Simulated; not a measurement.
**LaSc3B4O12: what each run costs**

Cell: 20 atoms, space group R32, a = 6.263 Å, b = 6.263 Å, c = 6.263 Å, α = 103.24°, β = 103.24°, γ = 103.24°.

All runs are DFT with the program on 1 thread of Arm Neoverse V1 (aarch64; 8 cores open to the job, memory cap 3.0 GiB, no GPU), a shared host.

(1) Rank the runs by wall time, shortest first.
A. single point at relaxed positions, r2SCAN, 500 eV, 4×4×4 k-points, smearing 0.02 eV
B. relaxation of the ions, PBE, 420 eV, 4×4×4 k-points, smearing 0.02 eV
C. single point, PBE, 420 eV, 4×4×4 k-points, smearing 0.02 eV

Results:

(1) C (50 s, 0.6 GiB), A (91 s, 0.97 GiB), B (3 min, 0.63 GiB).
